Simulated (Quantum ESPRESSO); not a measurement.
# LiSi (Fd-3m) in Quantum ESPRESSO: single point with PBE

Aim: the single point of LiSi with PBE.

All numbers are computed with Quantum ESPRESSO 7.5; they aren't measurements. Logs are shortened: lines on timing, memory, paths and dates and some standing lists are left out, and cuts for length are marked.

## 1. The structure

The structure is cubic, space group Fd-3m (No. 227). The conventional cell has a = 6.221 Å, b = 6.221 Å, c = 6.221 Å, α = 90.00°, β = 90.00°, γ = 90.00°. Si (site symmetry -43m) has 4 Li at 2.69 Å and 4 Si at 2.69 Å as nearest neighbours. Around Li (site symmetry -43m) lie 4 Si at 2.69 Å and 4 Li at 2.69 Å.

The cell comes from a database or a generator and needn't be the stable form of this composition.

## 2. Single point, PBE

run.py

```python
import numpy as np
from ase.calculators.espresso import Espresso, EspressoProfile
import spglib
from ase import Atoms
from ase.io import read

atoms = read('LiSi.cif')
cell, pos, num = spglib.standardize_cell((atoms.cell[:], atoms.get_scaled_positions(), atoms.numbers), to_primitive=True, symprec=1e-4)
atoms = Atoms(numbers=num, cell=cell, scaled_positions=pos, pbc=True)

input_data = {
    'control': {'calculation': 'scf', 'prefix': 'pwscf', 'outdir': './tmp', 'tprnfor': True, 'tstress': True, 'disk_io': 'nowf'},
    'system': {'ecutwfc': 55.0, 'ecutrho': 440.0, 'nbnd': 13, 'occupations': 'smearing', 'smearing': 'fd', 'degauss': 0.00367493},
    'electrons': {'conv_thr': 8e-10, 'electron_maxstep': 120, 'mixing_beta': 0.5},
}
pseudopotentials = {'Si': 'Si.pbe-n-rrkjus_psl.1.0.0.UPF', 'Li': 'li_pbe_v1.4.uspp.F.UPF'}
profile = EspressoProfile(command='pw.x', pseudo_dir='pseudo')
dft = Espresso(profile=profile, input_data=input_data, pseudopotentials=pseudopotentials, kpts=(7, 7, 7), koffset=(0, 0, 0))
atoms.calc = dft

print(f'energy {atoms.get_potential_energy():.8f} eV')
print('forces (eV/A)')
print(np.round(atoms.get_forces(), 6))
print('stress (eV/A^3, Voigt)')
print(np.round(atoms.get_stress(), 8))
print(f'Fermi level {dft.get_fermi_level():.4f} eV')
```

LiSi.cif

```cif
data_LiSi
_cell_length_a 6.22121000
_cell_length_b 6.22121000
_cell_length_c 6.22121000
_cell_angle_alpha 90.00000000
_cell_angle_beta 90.00000000
_cell_angle_gamma 90.00000000
_space_group_name_H-M_alt 'Fd-3m'
_space_group_name_Hall 'F 4d 2 3 -1d'
_space_group_IT_number 227
loop_
_space_group_symop_operation_xyz
'x,y,z'
'-y+1/4,x+1/4,z+1/4'
'-x,-y+1/2,z+1/2'
'y+3/4,-x+1/4,z+3/4'
'x,-y,-z'
'-y+1/4,-x+3/4,-z+3/4'
'-x,y+1/2,-z+1/2'
'y+3/4,x+3/4,-z+1/4'
'z,x,y'
'z+1/4,-y+1/4,x+1/4'
'z+1/2,-x,-y+1/2'
'z+3/4,y+3/4,-x+1/4'
'-z,x,-y'
'-z+3/4,-y+1/4,-x+3/4'
'-z+1/2,-x,y+1/2'
'-z+1/4,y+3/4,x+3/4'
'y,z,x'
'x+1/4,z+1/4,-y+1/4'
'-y+1/2,z+1/2,-x'
'-x+1/4,z+3/4,y+3/4'
'-y,-z,x'
'-x+3/4,-z+3/4,-y+1/4'
'y+1/2,-z+1/2,-x'
'x+3/4,-z+1/4,y+3/4'
'-x+1/4,-y+1/4,-z+1/4'
'y,-x,-z'
'x+1/4,y+3/4,-z+3/4'
'-y+1/2,x,-z+1/2'
'-x+1/4,y+1/4,z+1/4'
'y,x+1/2,z+1/2'
'x+1/4,-y+3/4,z+3/4'
'-y+1/2,-x+1/2,z'
'-z+1/4,-x+1/4,-y+1/4'
'-z,y,-x'
'-z+3/4,x+1/4,y+3/4'
'-z+1/2,-y+1/2,x'
'z+1/4,-x+1/4,y+1/4'
'z+1/2,y,x+1/2'
'z+3/4,x+1/4,-y+3/4'
[... 91 lines left out ...]
'-z+1/4,x+1/4,y+1/4'
'-z,-y+1/2,x+1/2'
'z+3/4,-x+1/4,y+3/4'
'z,y,x'
'z+1/4,x+1/4,-y+1/4'
'z+1/2,-y+1/2,-x'
'-y+3/4,-z+1/4,-x+3/4'
'-x+1/2,-z,y+1/2'
'y+1/4,-z+3/4,x+3/4'
'x+1/2,-z+1/2,-y'
'y+3/4,z+1/4,-x+3/4'
'x,z+1/2,y+1/2'
'-y+1/4,z+3/4,x+3/4'
'-x,z,-y'
'x+1/2,y+1/2,z'
'-y+3/4,x+3/4,z+1/4'
'-x+1/2,-y,z+1/2'
'y+1/4,-x+3/4,z+3/4'
'x+1/2,-y+1/2,-z'
'-y+3/4,-x+1/4,-z+3/4'
'-x+1/2,y,-z+1/2'
'y+1/4,x+1/4,-z+1/4'
'z+1/2,x+1/2,y'
'z+3/4,-y+3/4,x+1/4'
'z,-x+1/2,-y+1/2'
'z+1/4,y+1/4,-x+1/4'
'-z+1/2,x+1/2,-y'
'-z+1/4,-y+3/4,-x+3/4'
'-z,-x+1/2,y+1/2'
'-z+3/4,y+1/4,x+3/4'
'y+1/2,z+1/2,x'
'x+3/4,z+3/4,-y+1/4'
'-y,z,-x'
'-x+3/4,z+1/4,y+3/4'
'-y+1/2,-z+1/2,x'
'-x+1/4,-z+1/4,-y+1/4'
'y,-z,-x'
'x+1/4,-z+3/4,y+3/4'
'-x+3/4,-y+3/4,-z+1/4'
'y+1/2,-x+1/2,-z'
'x+3/4,y+1/4,-z+3/4'
'-y,x+1/2,-z+1/2'
'-x+3/4,y+3/4,z+1/4'
'y+1/2,x,z+1/2'
'x+3/4,-y+1/4,z+3/4'
'-y,-x,z'
'-z+3/4,-x+3/4,-y+1/4'
'-z+1/2,y+1/2,-x'
'-z+1/4,x+3/4,y+3/4'
'-z,-y,x'
'z+3/4,-x+3/4,y+1/4'
'z,y+1/2,x+1/2'
'z+1/4,x+3/4,-y+3/4'
'z+1/2,-y,-x+1/2'
'-y+3/4,-z+3/4,-x+1/4'
'-x+1/2,-z+1/2,y'
'y+1/4,-z+1/4,x+1/4'
'x+1/2,-z,-y+1/2'
'y+3/4,z+3/4,-x+1/4'
'x,z,y'
'-y+1/4,z+1/4,x+1/4'
'-x,z+1/2,-y+1/2'
loop_
_atom_site_label
_atom_site_type_symbol
_atom_site_symmetry_multiplicity
_atom_site_Wyckoff_symbol
_atom_site_fract_x
_atom_site_fract_y
_atom_site_fract_z
_atom_site_occupancy
Si1 Si 8 a 0.5000000000 0.0000000000 0.5000000000 1
Li1 Li 8 b 0.2500000000 0.7500000000 0.2500000000 1
```

Potentials or basis: SSSP 1.3 efficiency PBE.

Run with:

```
OMP_NUM_THREADS=1 python run.py
```

Standard output:

```text
energy -704.23872656 eV
forces (eV/A)
[[-0. -0. -0.]
 [ 0.  0. -0.]
 [ 0.  0. -0.]
 [-0. -0.  0.]]
stress (eV/A^3, Voigt)
[0.00078227 0.00078227 0.00078227 0.         0.         0.        ]
Fermi level 6.2242 eV
```

espresso.pwi:

```text
&CONTROL
   calculation      = 'scf'
   tstress          = .true.
   tprnfor          = .true.
   outdir           = './tmp'
   prefix           = 'pwscf'
   disk_io          = 'nowf'
   pseudo_dir       = 'pseudo'
/
&SYSTEM
   nbnd             = 13
   ecutwfc          = 55.0
   ecutrho          = 440.0
   occupations      = 'smearing'
   degauss          = 0.00367493
   smearing         = 'fd'
   ntyp             = 2
   nat              = 4
   ibrav            = 0
/
&ELECTRONS
   electron_maxstep = 120
   conv_thr         = 8e-10
   mixing_beta      = 0.5
/
&IONS
/
&CELL
/
&FCP
/
&RISM
/
ATOMIC_SPECIES
Si 28.085 Si.pbe-n-rrkjus_psl.1.0.0.UPF
Li 6.94 li_pbe_v1.4.uspp.F.UPF

K_POINTS automatic
7 7 7  0 0 0

CELL_PARAMETERS angstrom
0.00000000000000 3.11060500000000 3.11060500000000
3.11060500000000 0.00000000000000 3.11060500000000
3.11060500000000 3.11060500000000 0.00000000000000

ATOMIC_POSITIONS angstrom
Si 0.0000000000 0.0000000000 0.0000000000  
Si 1.5553025000 1.5553025000 1.5553025000  
Li 4.6659075000 4.6659075000 4.6659075000  
Li 3.1106050000 3.1106050000 3.1106050000
```

espresso.pwo:

```text
This program is part of the open-source Quantum ESPRESSO suite
     for quantum simulation of materials; please cite
         "P. Giannozzi et al., J. Phys.:Condens. Matter 21 395502 (2009);
         "P. Giannozzi et al., J. Phys.:Condens. Matter 29 465901 (2017);
         "P. Giannozzi et al., J. Chem. Phys. 152 154105 (2020);
     in publications or presentations arising from this work. More details at

Warning: card &CELL ignored
Warning: card &FCP ignored
Warning: card &RISM ignored

     Message from routine setup:
     using ibrav=0 with symmetry is DISCOURAGED, use correct ibrav instead

     G-vector sticks info
     --------------------
     sticks:   dense  smooth     PW     G-vecs:    dense   smooth      PW
     Sum        2095    1039    313                63375    22227    3695

     Using Slab Decomposition

     bravais-lattice index     =            0
     lattice parameter (alat)  =       8.3130  a.u.
     unit-cell volume          =     406.2199 (a.u.)^3
     number of atoms/cell      =            4
     number of atomic types    =            2
     number of electrons       =        14.00
     number of Kohn-Sham states=           13
     kinetic-energy cutoff     =      55.0000  Ry
     charge density cutoff     =     440.0000  Ry
     scf convergence threshold =      8.0E-10
     mixing beta               =       0.5000
     number of iterations used =            8  plain     mixing
     Exchange-correlation=  SLA  PW   PBX  PBC
                           (   1   4   3   4   0   0   0)

     celldm(1)=   8.313018  celldm(2)=   0.000000  celldm(3)=   0.000000
     celldm(4)=   0.000000  celldm(5)=   0.000000  celldm(6)=   0.000000

     crystal axes: (cart. coord. in units of alat)
               a(1) = (   0.000000   0.707107   0.707107 )
               a(2) = (   0.707107   0.000000   0.707107 )
               a(3) = (   0.707107   0.707107   0.000000 )

     reciprocal axes: (cart. coord. in units 2 pi/alat)
               b(1) = ( -0.707107  0.707107  0.707107 )
               b(2) = (  0.707107 -0.707107  0.707107 )
               b(3) = (  0.707107  0.707107 -0.707107 )

     PseudoPot. # 1 for Si read from file:
     Si.pbe-n-rrkjus_psl.1.0.0.UPF
     Pseudo is Ultrasoft + core correction, Zval =  4.0
     Generated using "atomic" code by A. Dal Corso  v.5.1
     Using radial grid of 1141 points,  6 beta functions with:
                l(1) =   0
                l(2) =   0
                l(3) =   1
                l(4) =   1
                l(5) =   2
                l(6) =   2
     Q(r) pseudized with 0 coefficients

     PseudoPot. # 2 for Li read from file:
     li_pbe_v1.4.uspp.F.UPF
     Pseudo is Ultrasoft, Zval =  3.0
     Generated by new atomic code, or converted to UPF format
     Using radial grid of  751 points,  5 beta functions with:
                l(1) =   0
                l(2) =   0
                l(3) =   0
                l(4) =   1
                l(5) =   1
     Q(r) pseudized with 10 coefficients,  rinner =    1.150   1.150   1.150

     atomic species   valence    mass     pseudopotential
     Si                4.00    28.08500     Si( 1.00)
     Li                3.00     6.94000     Li( 1.00)

     48 Sym. Ops., with inversion, found (24 have fractional translation)

   Cartesian axes

     site n.     atom                  positions (alat units)
         1        Si     tau(   1) = (   0.0000000   0.0000000   0.0000000  )
         2        Si     tau(   2) = (   0.3535534   0.3535534   0.3535534  )
         3        Li     tau(   3) = (   1.0606602   1.0606602   1.0606602  )
         4        Li     tau(   4) = (   0.7071068   0.7071068   0.7071068  )

     number of k points=    20  Fermi-Dirac smearing, width (Ry)=  0.0037
                       cart. coord. in units 2pi/alat
        k(    1) = (   0.0000000   0.0000000   0.0000000), wk =   0.0058309
        k(    2) = (   0.1010153   0.1010153  -0.1010153), wk =   0.0466472
        k(    3) = (   0.2020305   0.2020305  -0.2020305), wk =   0.0466472
        k(    4) = (   0.3030458   0.3030458  -0.3030458), wk =   0.0466472
        k(    5) = (   0.2020305  -0.0000000   0.0000000), wk =   0.0349854
        k(    6) = (   0.3030458   0.1010153  -0.1010153), wk =   0.1399417
[... 12 lines left out ...]
        k(   19) = (  -0.1010153  -0.5050763   0.7071068), wk =   0.1399417
        k(   20) = (   0.0000000  -0.4040610   0.6060915), wk =   0.1399417

     Dense  grid:    63375 G-vectors     FFT dimensions: (  60,  60,  60)

     Smooth grid:    22227 G-vectors     FFT dimensions: (  40,  40,  40)

     Initial potential from superposition of free atoms

     starting charge      13.0974, renormalised to      14.0000
     Starting wfcs are   18 randomized atomic wfcs

     Self-consistent Calculation

     iteration #  1     ecut=    55.00 Ry     beta= 0.50
     Davidson diagonalization with overlap
     ethr =  1.00E-02,  avg # of iterations =  4.3

     Threshold (ethr) on eigenvalues was too large:
     Diagonalizing with lowered threshold

     Davidson diagonalization with overlap
     ethr =  4.45E-04,  avg # of iterations =  4.0

     total energy              =     -51.76467609 Ry
     estimated scf accuracy    <       0.06496905 Ry

     iteration #  2     ecut=    55.00 Ry     beta= 0.50
     Davidson diagonalization with overlap
     ethr =  4.64E-04,  avg # of iterations =  1.1
[... 46 lines left out ...]
     total energy              =     -51.76059623 Ry
     estimated scf accuracy    <          7.9E-09 Ry

     iteration #  9     ecut=    55.00 Ry     beta= 0.50
     Davidson diagonalization with overlap
     ethr =  5.64E-11,  avg # of iterations =  2.0

     End of self-consistent calculation

          k = 0.0000 0.0000 0.0000 (  2741 PWs)   bands (ev):

   -40.2760 -40.2268  -4.8810   4.6145   4.8886   4.8886   4.8886   6.0278
     6.0278   6.0278  10.4229  10.4230  10.4233

          k = 0.1010 0.1010-0.1010 (  2785 PWs)   bands (ev):

   -40.2742 -40.2285  -4.7069   2.6537   4.4902   4.4902   5.1824   6.5325
     6.5325   7.5876   9.4251   9.4251  10.6468

          k = 0.2020 0.2020-0.2020 (  2803 PWs)   bands (ev):
[... 61 lines left out ...]
   -40.2566 -40.2457  -2.7835  -1.2074   2.2401   2.2401   5.1835   5.3755
    10.7984  10.7984  12.3863  13.2060  13.2060

          k =-0.0000-0.6061 0.6061 (  2806 PWs)   bands (ev):

   -40.2523 -40.2499  -2.1674  -1.8947   1.7800   2.2998   5.2450   6.1048
    10.6971  10.9007  11.5905  11.6381  14.0375

          k = 0.4041 0.2020 0.0000 (  2801 PWs)   bands (ev):

   -40.2650 -40.2374  -3.7555   0.1630   2.2193   3.1540   6.3469   6.4491
     7.7003   9.0158   9.9997  12.1992  12.8607

          k =-0.2020-0.4041 0.6061 (  2791 PWs)   bands (ev):

   -40.2598 -40.2425  -3.1050  -0.8987   1.8096   2.7625   6.1125   7.0330
     8.4817   9.1339  10.8501  11.7213  12.6777

          k =-0.1010-0.5051 0.7071 (  2797 PWs)   bands (ev):

   -40.2561 -40.2462  -2.6812  -1.3049   1.8438   2.1125   6.1667   6.1976
     8.9395  10.5481  11.4800  12.3135  13.3384

          k = 0.0000-0.4041 0.6061 (  2791 PWs)   bands (ev):

   -40.2545 -40.2477  -2.4354  -1.5774   1.5080   2.1992   6.2194   7.6953
     8.7506   8.9071  11.3307  11.6669  13.6835

     the Fermi energy is     6.2242 ev

!    total energy              =     -51.76059623 Ry
     estimated scf accuracy    <          1.3E-10 Ry
     smearing contrib. (-TS)   =      -0.00192511 Ry
     internal energy E=F+TS    =     -51.75867112 Ry

     The total energy is F=E-TS. E is the sum of the following terms:
     one-electron contribution =      -8.76907482 Ry
     hartree contribution      =       6.71027282 Ry
     xc contribution           =     -19.06629711 Ry
     ewald contribution        =     -30.63357202 Ry

     convergence has been achieved in   9 iterations

     Forces acting on atoms (cartesian axes, Ry/au):

     atom    1 type  1   force =    -0.00000000   -0.00000000   -0.00000000
     atom    2 type  1   force =     0.00000000    0.00000000   -0.00000000
     atom    3 type  2   force =     0.00000000    0.00000000   -0.00000000
     atom    4 type  2   force =    -0.00000000   -0.00000000    0.00000000

     Total force =     0.000000     Total SCF correction =     0.000000

     Computing stress (Cartesian axis) and pressure

          total   stress  (Ry/bohr**3)                   (kbar)     P=       -1.25
  -0.00000852  -0.00000000  -0.00000000           -1.25       -0.00       -0.00
  -0.00000000  -0.00000852  -0.00000000           -0.00       -1.25       -0.00
  -0.00000000   0.00000000  -0.00000852           -0.00        0.00       -1.25

=------------------------------------------------------------------------------=
   JOB DONE.
=------------------------------------------------------------------------------=
```

It took 21 s on 1 thread of Arm Neoverse V2, shared host; peak memory 0.26 GiB.

What came out:

* Free energy: -704.2388 eV
* Pressure: -0.1 GPa
* Band gap on the k mesh: none (metal or under the smearing width)
